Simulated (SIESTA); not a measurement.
SiO2:

```
CELL_PARAMETERS angstrom
4.91656 0.00000 0.00000
-2.45828 4.25786 0.00000
0.00000 0.00000 5.43163
ATOMIC_POSITIONS crystal
Si 0.46880 0.00000 0.66667
Si 0.53120 0.53120 0.00000
Si 0.00000 0.46880 0.33333
O 0.73144 0.14454 0.45218
O 0.85546 0.58690 0.11885
O 0.41310 0.26856 0.78551
O 0.26856 0.41310 0.21449
O 0.58690 0.85546 0.88115
O 0.14454 0.73144 0.54782
```

The cell comes from a database or a generator and needn't be the stable form of this composition.

Base run:

| Quantity | Value |
| --- | --- |
| Program | SIESTA 5.4.2 |
| Functional | PBE |
| Potentials or basis | PseudoDojo 0.4 standard (PBE files) |
| Basis | DZ (energy shift 0.003 Ry) |
| Grid cutoff | 800 Ry |
| Energy shift | 0.003 Ry |
| k mesh | 6 × 6 × 5 |
| Occupations | fermi-dirac, width 0.05 eV |
| Spin | no spin polarisation |

Its results: band gap on the k mesh 5.53 eV, indirect (least direct gap 5.87 eV); pressure 23.1 GPa; largest force 1.153 eV/Å.

**Question.** After a change of settings the same cell gave: band gap on the k mesh 6.03 eV, indirect (least direct gap 6.34 eV); pressure 7.7 GPa; largest force 0.655 eV/Å. Which change was it?
A. basis from DZ (energy shift 0.003 Ry) to SZ (energy shift 0.003 Ry)
B. basis from DZ (energy shift 0.003 Ry) to SZP (energy shift 0.003 Ry)
C. basis from DZ (energy shift 0.003 Ry) to DZP (energy shift 0.003 Ry)

**Answer.** C.

Caveats: the basis of atomic orbitals isn't converged, which shifts pressures, moduli and gaps; the basis has no polarisation orbitals (some runs); an odd mesh through Γ misses points on the zone boundary, where band edges often lie (some runs); forces of over 1 eV/Å show positions far from the minimum, so gaps and moduli don't describe the material at rest (some runs).

Wall times with 9 atoms in the input: PBE band structure, 1.7 min on one thread of Arm Neoverse V2; PBE single point (6 runs), 37 s to 4.9 min each on one thread of Intel Xeon Platinum 8375C (Ice Lake). Launch command of the longest: `siesta < SiO2.fdf > SiO2.out 2>&1`. The times give a sense of scale, and aren't a controlled comparison. The hosts were shared, so the times are rough.
